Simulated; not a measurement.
**Cu3Pd: one input, then a changed one**

The cell comes from COD entry 5910109, which wasn't checked; take it as a given geometry. It is an old determination, and later ones may differ. The listed cell was then made from it by scaling, straining or moving an atom.

First run: DFT, PBE, PAW with the program's default frozen-core files, scalar-relativistic.

Command: `dft run input.yaml --threads 1 --pin off --max-ram 3072MiB --backend cpu --events-out ev --progress --plain --runs-dir out` The run took 23 s on 1 thread of Arm Neoverse V1 (shared host), peak memory 0.41 GiB.

```yaml
crystal:
  lattice:
    - [3.6527247242, 0.0, 0.0]
    - [0.0, 3.6527247242, 0.0]
    - [0.0, 0.0, 3.6527247242]
  atoms:
    - { symbol: Cu, position: [0.0, 0.5, 0.5] }
    - { symbol: Cu, position: [0.5, 0.0, 0.5] }
    - { symbol: Cu, position: [0.5, 0.5, 0.0] }
    - { symbol: Pd, position: [0.0, 0.0, 0.0] }
kpoints:
  mp_grid: { grid: [9, 9, 9] }
scf:
  occupations: { method: fermi_dirac, width: 0.05 }
hamiltonian:
  xc: pbe
  pseudopotentials: { kind: paw }
output:
  forces: true
  stress: true
  efg: { contact_densities: true }
relax:
  f_tol: 0.005
  max_steps: 80
  cell: {}
```

Result: converged; relaxed volume 12.884 Å³/atom; 34 SCF iterations in all.

Spin polarisation is left out, and whether a magnetic state lies lower isn't shown here.

The input is then changed:

```diff
@@ -13,7 +13,9 @@
 scf:
   occupations: { method: fermi_dirac, width: 0.05 }
+  convergence: { dr2_threshold: 1.0e-05 }
 hamiltonian:
   xc: pbe
   pseudopotentials: { kind: paw }
+  dispersion: d3bj
 output:
   forces: true
```

Task: Predict the outcome of the changed run.

Result: It converged; relaxed volume 12.252 Å³/atom; 24 SCF iterations in all.

The results part of its log:

```
basis re-selected at this cell: Δ(F+E_penalty+E_count) = -1.562e-4 eV, ΔP = -0.004 GPa vs the last step (what re-selecting the basis moved, of the pressure what is left beyond the Pulay correction that the steps carried, after the strain that the cell walked since its last selection, with what the two solves' SCF thresholds leave and, on support functions, any second-order correction that the steps lacked; it is no measure of the basis error at this ecutwfc). This SCF's stress stands 3.32e-4 GPa from its target on what of the cell is left free (relax.cell.stress_tol is 5.00e-2 GPa) and its largest allowed force component is 3.06e-29 eV/Å (relax.f_tol is 5.00e-3 eV/Å): within both
SCF converged after 6 iterations
Free energy (F): -26851.175498 eV
Harris-Foulkes:  -26851.175498 eV  (|F-HF|=1.46e-11)
Internal energy: -26851.163680 eV  (E = F + TS)
E sigma→0 (E₀):  -26851.169589 eV
Entropy (-TS):   -0.011818 eV (-2.954 meV/atom)
Fermi energy:    18.101078 eV
--- Per-component energies (eV) ---
  E_band       = -1157.410246
  E_kinetic    = 1416.874719
  E_local      = -13859.521819  (includes V_loc(G=0)·N_el)
  E_nonlocal   = 1389.712634
  E_hartree    = 6072.738102
  E_xc         = -438.534993
  E_vxc        = -559.976632  (∫ρ·V_xc dr)
  E_paw        = -8741.633810  (= ΣΔE_a)
  E_vpaw       = -1689.976613  (= ΣTr[D̂ρ^β])
  E_aug_tail   = 0.000988  (compensation charges beyond the density's cutoff)
  E_ewald      = -12688.331792
  E_disp       = -2.467710  (pairwise vdW)
  E_smearing   = -0.011818  (= −TS)
  E_closure    = 0.000000  (closes the sum)
  Σ components = -26851.175498   (vs F -26851.175498, Δ=0.00e0)
--- Forces (eV/Å), atoms counted from 1 ---
  atom   1  Cu    -0.00000000    -0.00000000     0.00000000
  atom   2  Cu    -0.00000000    -0.00000000    -0.00000000
  atom   3  Cu     0.00000000    -0.00000000    -0.00000000
  atom   4  Pd    -0.00000000     0.00000000    -0.00000000
  max |Σ_I F_I| component: 3.71e-29 eV/Å
--- Stress (GPa, compression-positive) ---
       -0.000332       0.000000      -0.000000
        0.000000      -0.000332       0.000000
       -0.000000       0.000000      -0.000332
  P = ⅓ Tr σ = -0.0003 GPa (-0.003 kbar)
--- PAW observables at the nuclei: V_zz in 10²¹ V/m², potentials from the cell's mean, atoms counted from 1 ---
  atom   1  Cu V_zz =    +2.546276   η = 0.0000   by run symmetry: allowed
            electrostatic potential = -3764.053358 V   contact ρ = 147561.156041 e/Å³
  atom   2  Cu V_zz =    +2.546276   η = 0.0000   by run symmetry: allowed
            electrostatic potential = -3764.053358 V   contact ρ = 147561.156041 e/Å³
  atom   3  Cu V_zz =    +2.546276   η = 0.0000   by run symmetry: allowed
            electrostatic potential = -3764.053358 V   contact ρ = 147561.156041 e/Å³
  atom   4  Pd V_zz =    +0.000000   η = 0.0000   by run symmetry: forbidden
            electrostatic potential = -7252.602012 V   contact ρ = 865661.631869 e/Å³
--- Relaxed structure (3 steps of the walk, 3 accepted, 1 SCFs on fresh bases) ---
  F+E_penalty+E_count = -26851.17549818 eV   max|allowed force component| = 3.056e-29 eV/Å   (the final SCF, on the basis selected at the relaxed cell)
  cell:  # Å, volume = 49.0072 Å³
    - [3.659485097861196, 6.419766481290786e-35, 1.6049416203226965e-35]
    - [6.419766481290786e-35, 3.659485097861196, -1.6049416203226965e-35]
    - [1.6049416203226965e-35, -1.6049416203226965e-35, 3.659485097861196]
  atoms:
    - { symbol: Cu, position: [-3.240442503479867e-35, 0.5, 0.5] }
    - { symbol: Cu, position: [0.5, 2.2518329261702163e-35, 0.5] }
    - { symbol: Cu, position: [0.5, 0.5, -4.9430478867111e-36] }
    - { symbol: Pd, position: [5.107816149574712e-35, 4.943047886667641e-36, 3.844592800800164e-36] }
```
